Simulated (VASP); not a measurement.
Runs of VASP 6.6.1 on ScCd. Symmetry: Pm-3m, No. 221, cubic system. Conventional cell: a = 3.526 Å, b = 3.526 Å, c = 3.526 Å, α = 90.00°, β = 90.00°, γ = 90.00°. Sc (site symmetry m-3m) has 8 Cd at 3.05 Å as nearest neighbours. Around Cd (site symmetry m-3m) lie 8 Sc at 3.05 Å. The cell comes from a database or a generator and needn't be the stable form of this composition.

```csv
task,cell,cutoff (eV),target pressure,gap on the mesh (eV),pressure (GPa)
relaxation of cell and atoms,relaxed,600,-,none,0.0
relaxation of cell and atoms,relaxed to 25 GPa,600,25 GPa,none,25.0
single point,"Pm-3m, 22.24 Å³/atom",520,-,none,0.1
single point,"Pm-3m, 17.74 Å³/atom",520,-,none,25.4
single point,"Pm-3m, 21.09 Å³/atom",520,-,none,(a)
relaxation of cell and atoms,relaxed to 4 GPa,600,4 GPa,none,4.0
```

Alike in all rows: level PBE; potentials or basis VASP PAW PBE potentials, release 64 (Sc_sv, Cd); no spin polarisation; k mesh 12 × 12 × 12; smearing gaussian 0.1 eV.

Question: Fill in the values left out.

Answer: (a) 4.1.

Caveats: the cell is relaxed towards a set pressure, so the enthalpy falls and the energy may rise (some runs); so large a pressure means that the cell lies far from this level's equilibrium, or that cutoff or potentials fall short (some runs).

A k mesh can miss the band edges, and the runs leave out spin-orbit coupling on Cd.

A gap of «none» marks a metal or a gap under the smearing width.

Wall time of the runs with 2 atoms in the input: PBE single point (3 runs), 21 to 40 s each; PBE cell relaxation (3 runs), 52 to 98 s each. They ran on one MPI rank of Intel Xeon Platinum 8488C (Sapphire Rapids). Launch command: `mpirun -np 1 vasp_std > vasp.out`. This isn't a like-for-like benchmark. The hosts were shared, so the times are rough.
